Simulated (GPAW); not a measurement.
A run of GPAW 26.7.0 is set up as follows.

run.py

```python
from ase import Atoms
from ase.filters import FrechetCellFilter
from ase.io import write
from ase.optimize import BFGS
from gpaw import GPAW, PW, setup_paths

setup_paths.insert(0, '.')

atoms = Atoms(['In', 'In', 'P', 'P'],
              cell=[[4.1681106533, 0.0, 0.0],
                    [-2.0840553266, 3.6096897115, 0.0],
                    [0.0, 0.0, 6.83999007]],
              scaled_positions=[[0.3333333333, 0.6666666667, 0.00019625],
                                [0.6666666667, 0.3333333333, 0.50019625],
                                [0.3333333333, 0.6666666667, 0.37480475],
                                [0.6666666667, 0.3333333333, 0.87480475]],
              pbc=True)

calc = GPAW(mode=PW(600),
            xc='BLYP',
            kpts={'size': (5, 5, 3), 'gamma': True},
            occupations={'name': 'fermi-dirac', 'width': 0.05},
            nbands=31,
            convergence={'density': 1e-06, 'energy': 1e-06, 'eigenstates': 1e-10},
            eigensolver='davidson',
            maxiter=150,
            txt='gpaw.txt')
atoms.calc = calc
opt = BFGS(FrechetCellFilter(atoms), trajectory='relax.traj', logfile='-')
done = opt.run(fmax=0.02, steps=60)
calc.write('gs.gpw')
write('result.traj', atoms)
print('Converged:', done)
print('Cell:', atoms.cell.cellpar().round(4))
print('Volume:', round(atoms.get_volume(), 4))
print(atoms.get_scaled_positions().round(5))
```

Potentials or basis: PAW data sets generated in the run's folder for this functional, pw.

Command:

```console
$ gpaw-setup -f BLYP In P
$ OMP_NUM_THREADS=1 python run.py
```

(1) Estimate the space group after relaxing (to 0.05 Å).

(2) Predict the relaxed cell.

Answers

(1) P6_3mc (No. 186).

(2) a = 4.282 Å, b = 4.282 Å, c = 7.030 Å, α = 90.00°, β = 90.00°, γ = 120.00°.

Caveat: the real-space grid changes only in steps as the cell moves.

Time and hardware: a run of the BLYP cell relaxation behind this (4 atoms in its input) took 79 s on one thread of Intel Xeon Platinum 8488C (Sapphire Rapids). The host was shared with other jobs.
